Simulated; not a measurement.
YbNi2:

```
CELL_PARAMETERS angstrom
0.00000 3.54950 3.54950
3.54950 0.00000 3.54950
3.54950 3.54950 0.00000
ATOMIC_POSITIONS crystal
Yb 0.75000 0.75000 0.75000
Yb 0.50000 0.50000 0.50000
Ni 0.12500 0.62500 0.12500
Ni 0.12500 0.12500 0.62500
Ni 0.62500 0.12500 0.12500
Ni 0.12500 0.12500 0.12500
```

Base run:

```yaml
Program: an electronic-structure code
Functional: r2SCAN
Potentials_or_basis: built-in PAW
Cutoff: 500 eV
Density_cutoff: 2000 eV
k_mesh: 7 × 7 × 7
Occupations: fermi-dirac, width 0.05 eV
Spin: collinear spin, ferromagnetic start
Starting_moments: "[1.0, 1.0, 1.0, 1.0, 1.0, 1.0] μB"
```

Its results: band gap on the k mesh none (metal or under the smearing width); pressure -2.3 GPa; net moment 1.26 μB per cell.

**Question.** After a change of settings the same cell gave: band gap on the k mesh none (metal or under the smearing width); pressure -4.7 GPa; net moment 0.00 μB per cell. Which change was it?
A. functional from r2SCAN to BLYP; cutoff from 500 eV to 420 eV; density cutoff from 2000 eV to 1680 eV
B. functional from r2SCAN to LDA; cutoff from 500 eV to 420 eV; density cutoff from 2000 eV to 1680 eV
C. functional from r2SCAN to PBEsol; cutoff from 500 eV to 420 eV; density cutoff from 2000 eV to 1680 eV

**Answer.** C.

Caveats: spin-orbit coupling is left out, which moves the levels of the heavy elements; without U or exact exchange the f levels are misplaced, which can close gaps and shift moments and volumes; the PAW data sets come from PBE, with cores solved anew for the run's functional, which leaves a small shift of forces and pressure; the magnetic or orbital state may not be the lowest (some runs).

Not every run made on this cell is shown here.

Run times: 6 timed runs behind this (inputs of 6 atoms) needed 38 s to 6 min of wall time each (median 1.7 min), on 2 threads of various Arm Neoverse and Intel Xeon processors. Among them: BLYP band structure, 38 s; PBEsol band structure, 62 s; LDA band structure, 75 s; r2SCAN band structure, 2.2 min. The times give a sense of scale, and aren't a controlled comparison. The hosts were shared, and the program was a development build.
